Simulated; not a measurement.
Crystal: Te2Mo.

```
Te Mo
1.0
     3.51820    0.00000    0.00000
    -1.75910    3.04685    0.00000
     0.00000    0.00000   13.97360
Te Mo
4 2
Direct
  0.66667 0.33333 0.37900
  0.33333 0.66667 0.87900
  0.66667 0.33333 0.12100
  0.33333 0.66667 0.62100
  0.66667 0.33333 0.75000
  0.33333 0.66667 0.25000
```

Base run:

| Property | Result |
| --- | --- |
| Program | unnamed code |
| Functional | LDA |
| Potentials or basis | all-electron LAPW, scalar-relativistic |
| Cutoff | 241 eV (chosen from the basis error) |
| Basis error allowed | 0.002 eV/atom |
| k mesh | 9 × 9 × 2 |
| Occupations | fermi-dirac, width 0.05 eV |
| Spin | no spin polarisation |

Its results: band gap on the k mesh 0.76 eV, indirect (least direct gap 1.03 eV); pressure -3.0 GPa; largest force 0.289 eV/Å.

Problem. The run is repeated on the same cell with these changes: functional from LDA to r2SCAN. What comes out?

Solution. Band gap on the k mesh 0.89 eV, indirect (least direct gap 1.13 eV); pressure 2.2 GPa; largest force 0.079 eV/Å.

r2SCAN gives the wider gap, since meta-GGAs in the generalised Kohn-Sham scheme recover part of the derivative discontinuity.

Caveats: spin-orbit coupling is left out, which moves the levels of the heavy elements.

A k mesh can miss the band edges.

Wall times with 6 atoms in the input: LDA band structure, 56 s; r2SCAN band structure, 68 s. They ran on 4 threads of AMD EPYC 7R43 (Zen 3). Launch command: `dft run input.yaml --threads 4 --pin off --max-ram 12288MiB --backend cpu --events-out ev --progress --plain --runs-dir out`. Each time covers all that its run computed. The hosts were shared, and the program was a development build.
